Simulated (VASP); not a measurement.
Write the native input for VASP 6.6.1 that does the following.

| Property | Result |
| --- | --- |
| Task | optical spectrum |
| Functional | LDA |
| Potentials or basis | VASP PAW LDA potentials, release 64 (Al, O) |
| Cutoff | 520 eV |
| k mesh | 10 × 10 × 10 |
| Occupations | gaussian, width 0.02 eV |
| Spin | no spin polarisation |
| Further INCAR settings | ALGO = Fast; EDIFF = 1e-06; NBANDS = 44 |

The structure of Al2O3 lies in POSCAR:

```
Al2O3
1.0
    1.5008432480      0.8665122532      5.7667137800
   -1.5008432480      0.8665122532      5.7667137800
    0.0000000000     -1.7330245065      5.7667137800
Al O
2 3
Direct
    0.3067396100      0.3067396100      0.3067396100
    0.8070612800      0.8070612800      0.8070612800
    0.1934948100      0.1934948100      0.1934948100
    0.4178758700      0.4178758700      0.4178758700
    0.9718274100      0.9718274100      0.9718274100
```

Measurements of this composition are mostly on another form, of space group No. 167.

These files were run (other wordings do the same):

INCAR

```
SYSTEM = Al2O3
PREC     = Accurate       ! precision mode
ENCUT    = 520            ! plane-wave cutoff, eV
EDIFF    = 1E-6           ! SCF threshold, eV
ISMEAR   = 0              ! smearing method
SIGMA    = 0.02           ! smearing width, eV
LREAL    = .FALSE.        ! projectors in reciprocal space
LASPH    = .TRUE.         ! aspherical terms in the spheres
NELM     = 100            ! most SCF steps
ALGO     = Fast           ! electronic algorithm
ISIF     = 2              ! what is computed and relaxed
LWAVE    = .FALSE.        ! write WAVECAR
LCHARG   = .FALSE.        ! write CHGCAR
GGA      = CA             ! functional
LOPTICS  = .TRUE.         ! frequency-dependent dielectric function
NBANDS   = 44             ! bands
NEDOS    = 1000           ! points of the DOS
CSHIFT   = 0.1
```

KPOINTS

```
Automatic mesh
0
G
  10 10 10
  0 0 0
```

Potentials or basis: VASP PAW LDA potentials, release 64 (Al, O).

Run with:

```console
$ cat potpaw_LDA.64/Al/POTCAR potpaw_LDA.64/O/POTCAR > POTCAR
$ mpirun -np 1 vasp_std > vasp.out
```

Results of the run:

```
Pressure               : -3.1 GPa
Largest force          : 0.020 eV/Å
Band gap on the k mesh : 4.22 eV, direct
```

Caveat: spectra need much finer meshes, so this one isn't converged; independent-particle spectra lack excitons.

Run time: 4.5 min on 1 thread of Intel(R) Xeon(R) 6975P-C (Granite Rapids) (shared host), peak memory 0.44 GiB.
